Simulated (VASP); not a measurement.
Write the native input for VASP 6.6.1 that does the following.

```
Task                   : single point
Functional             : PBE
Potentials or basis    : VASP PAW PBE potentials, release 64 (Mg, Se)
Cutoff                 : 520 eV
k mesh                 : 6 × 6 × 6
Occupations            : gaussian, width 0.1 eV
Spin                   : no spin polarisation
Dipole correction      : no
Further INCAR settings : ALGO = Normal; EDIFF = 1e-06; NBANDS = 11
```

The structure of MgSe lies in POSCAR:

```
MgSe
1.0
    0.0000000000      2.9803615164      2.9803615164
    2.9803615164      0.0000000000      2.9803615164
    2.9803615164      2.9803615164      0.0000000000
Mg Se
1 1
Direct
    0.0000000000      0.0000000000      0.0000000000
    0.7500000000      0.7500000000      0.7500000000
```

The cell comes from a database or a generator and needn't be the stable form of this composition.

The cell isn't the ideal one: Cd replaced by Mg, lengths x 0.993, strained and moved within the space group.

The input as run:

INCAR

```
ALGO = Normal
EDIFF = 1E-6
ENCUT = 520
GGA = PE
ISIF = 2
ISMEAR = 0
LASPH = T
LCHARG = T
LELF = T
LREAL = F
LVHAR = T
LWAVE = F
NBANDS = 11
NELM = 100
PREC = Accurate
SIGMA = 0.1
```

KPOINTS

```
k-points
0
Gamma
  6 6 6
```

Potentials or basis: VASP PAW PBE potentials, release 64 (Mg, Se).

Command:

```console
$ cat potpaw_PBE.64/Mg/POTCAR potpaw_PBE.64/Se/POTCAR > POTCAR
$ mpirun -np 1 vasp_std > vasp.out
```

It gave:

| Quantity | Value |
| --- | --- |
| Pressure | 0.8 GPa |
| Band gap on the k mesh | 2.61 eV, direct |

Wall time 6.3 s on 1 thread of AMD EPYC 9R45 96-Core Processor (Zen 5), on a shared host, peak memory 0.15 GiB.
